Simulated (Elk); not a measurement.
## Density of states of Sb

```yaml
crystal:
  lattice:
    - [3.35453, 0.00000, 0.00000]
    - [-1.67727, 2.90511, 0.00000]
    - [0.00000, 0.00000, 5.47016]
  atoms:
    - { symbol: Sb, position: [0.33333, 0.66667, 0.25000] }
    - { symbol: Sb, position: [0.66667, 0.33333, 0.75000] }
```

Structure from Materials Project entry mp-80 (possibly hypothetical), not relaxed further.

Spin–orbit coupling is left out, though it moves levels of the heavy atoms by tenths of an eV or more.

All numbers below come from Elk 11.2.3 with local patches, DFT, PBE, all-electron APW+lo, Dirac cores, scalar-relativistic bands.

Settings: a Γ-centred 11×11×6 k mesh, Fermi–Dirac smearing of 0.0272 eV, R·Kmax = 8 on the mean sphere radius, lmax = 10, no spin polarisation; no run of a second program bears this one out, and levels, gaps and moments can depend on Elk's basis and start.

Problem. Which of the resolved shells contributes most within 0.3 eV of the Fermi level?

Solution. Sb p, with 48 % of all states there; Sb s follows with 4 %.

Problem. Tabulate the density of states.

Solution. States per eV and cell, averaged over 0.6 eV, from -9.6 to 5.9 eV, with energies (bin centres) from the Fermi level; empty bins are left out. The partial columns, the largest 4 alone, are parts inside the muffin-tin spheres by angular momentum, or the part between the spheres (interstitial), summed over atoms of an element.
```json
{"E (eV)": "-9.4", "total": "1.06", "interstitial": "0.34", "Sb p": "0.05", "Sb s": "0.66", "Sb d": "0.01"}
{"E (eV)": "-8.8", "total": "1.06", "interstitial": "0.31", "Sb p": "0.04", "Sb s": "0.69", "Sb d": "0.01"}
{"E (eV)": "-8.2", "total": "1.18", "interstitial": "0.31", "Sb p": "0.03", "Sb s": "0.83", "Sb d": "0.01"}
{"E (eV)": "-7.6", "total": "0.79", "interstitial": "0.19", "Sb p": "0.02", "Sb s": "0.57", "Sb d": "0.00"}
{"E (eV)": "-7.1", "total": "0.01", "interstitial": "0.00", "Sb p": "0.00", "Sb s": "0.00", "Sb d": "0.00"}
{"E (eV)": "-5.9", "total": "0.01", "interstitial": "0.01", "Sb p": "0.00", "Sb s": "0.00", "Sb d": "0.00"}
{"E (eV)": "-5.3", "total": "0.29", "interstitial": "0.15", "Sb p": "0.12", "Sb s": "0.01", "Sb d": "0.00"}
{"E (eV)": "-4.8", "total": "1.03", "interstitial": "0.54", "Sb p": "0.43", "Sb s": "0.05", "Sb d": "0.01"}
{"E (eV)": "-4.2", "total": "1.46", "interstitial": "0.74", "Sb p": "0.61", "Sb s": "0.09", "Sb d": "0.02"}
{"E (eV)": "-3.6", "total": "0.97", "interstitial": "0.47", "Sb p": "0.40", "Sb s": "0.09", "Sb d": "0.01"}
{"E (eV)": "-3.0", "total": "1.18", "interstitial": "0.56", "Sb p": "0.50", "Sb s": "0.10", "Sb d": "0.02"}
{"E (eV)": "-2.4", "total": "1.06", "interstitial": "0.49", "Sb p": "0.45", "Sb s": "0.08", "Sb d": "0.03"}
{"E (eV)": "-1.9", "total": "1.14", "interstitial": "0.53", "Sb p": "0.50", "Sb s": "0.07", "Sb d": "0.03"}
{"E (eV)": "-1.3", "total": "1.15", "interstitial": "0.52", "Sb p": "0.52", "Sb s": "0.07", "Sb d": "0.04"}
{"E (eV)": "-0.7", "total": "1.18", "interstitial": "0.52", "Sb p": "0.54", "Sb s": "0.06", "Sb d": "0.04"}
{"E (eV)": "-0.1", "total": "1.25", "interstitial": "0.55", "Sb p": "0.60", "Sb s": "0.05", "Sb d": "0.05"}
{"E (eV)": "0.5", "total": "1.48", "interstitial": "0.63", "Sb p": "0.73", "Sb s": "0.05", "Sb d": "0.06"}
{"E (eV)": "1.0", "total": "1.48", "interstitial": "0.62", "Sb p": "0.75", "Sb s": "0.05", "Sb d": "0.06"}
{"E (eV)": "1.6", "total": "1.42", "interstitial": "0.57", "Sb p": "0.74", "Sb s": "0.04", "Sb d": "0.06"}
{"E (eV)": "2.2", "total": "1.69", "interstitial": "0.64", "Sb p": "0.94", "Sb s": "0.03", "Sb d": "0.06"}
{"E (eV)": "2.8", "total": "1.63", "interstitial": "0.58", "Sb p": "0.96", "Sb s": "0.02", "Sb d": "0.05"}
{"E (eV)": "3.3", "total": "1.04", "interstitial": "0.35", "Sb p": "0.64", "Sb s": "0.01", "Sb d": "0.03"}
{"E (eV)": "3.9", "total": "0.70", "interstitial": "0.22", "Sb p": "0.44", "Sb s": "0.01", "Sb d": "0.02"}
{"E (eV)": "4.5", "total": "0.52", "interstitial": "0.19", "Sb p": "0.29", "Sb s": "0.00", "Sb d": "0.03"}
{"E (eV)": "5.1", "total": "0.49", "interstitial": "0.26", "Sb p": "0.15", "Sb s": "0.01", "Sb d": "0.07"}
{"E (eV)": "5.7", "total": "0.69", "interstitial": "0.46", "Sb p": "0.06", "Sb s": "0.02", "Sb d": "0.13"}
```

Run time: the Elk run behind this (2 atoms in its input) took 95 s of wall time on one thread of Arm Neoverse N1. The command was `OMP_NUM_THREADS=1 elk`. The host was shared with other jobs, which can slow a run.
